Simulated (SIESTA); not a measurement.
The system is PbO (Litharge).

```
Pb O
1.0
     3.99000    0.00000    0.00000
     0.00000    3.99000    0.00000
     0.00000    0.00000    5.01000
Pb O
2 2
Cartesian
  1.9950 0.0000 3.8076
  0.0000 1.9950 1.2024
  1.9950 1.9950 0.0000
  0.0000 0.0000 0.0000
```

Base run:

- Program: SIESTA 5.4.2
- Functional: PBEsol
- Potentials or basis: PseudoDojo 0.4 standard (PBEsol files)
- Basis: DZP (energy shift 0.003 Ry; two zetas on semicore shells)
- Grid cutoff: 800 Ry
- Energy shift: 0.003 Ry
- k mesh: 7 × 7 × 6
- Occupations: fermi-dirac, width 0.05 eV
- Spin: no spin polarisation

Its results: band gap on the k mesh 1.32 eV, indirect (least direct gap 2.21 eV); pressure 1.9 GPa; largest force 0.139 eV/Å.

Problem. The run is repeated on the same cell with these changes: functional from PBEsol to PBE; potentials or basis from PseudoDojo 0.4 standard (PBEsol files) to PseudoDojo 0.4 standard (PBE files). What comes out?

Solution. Band gap on the k mesh 1.38 eV, indirect (least direct gap 2.29 eV); pressure 5.6 GPa; largest force 0.432 eV/Å.

Caveats: spin-orbit coupling is left out, which as a rule narrows the gap of such compounds by several tenths of an eV; the basis of atomic orbitals isn't converged, which shifts pressures, moduli and gaps; an odd mesh through Γ misses points on the zone boundary, where band edges often lie (some runs); the mesh misses the band edges, which the band path finds closer together (some runs).

Wall time of the runs with 4 atoms in the input: PBE band structure, 82 s on one thread of Intel Xeon 6975P-C (Granite Rapids); PBEsol single point, 2.2 min on one thread of Intel Xeon Platinum 8488C (Sapphire Rapids). Launch command of the longer: `siesta PbO.fdf > PbO.out 2>&1`. Each time covers all that its run computed. The hosts were shared, so the times are rough.
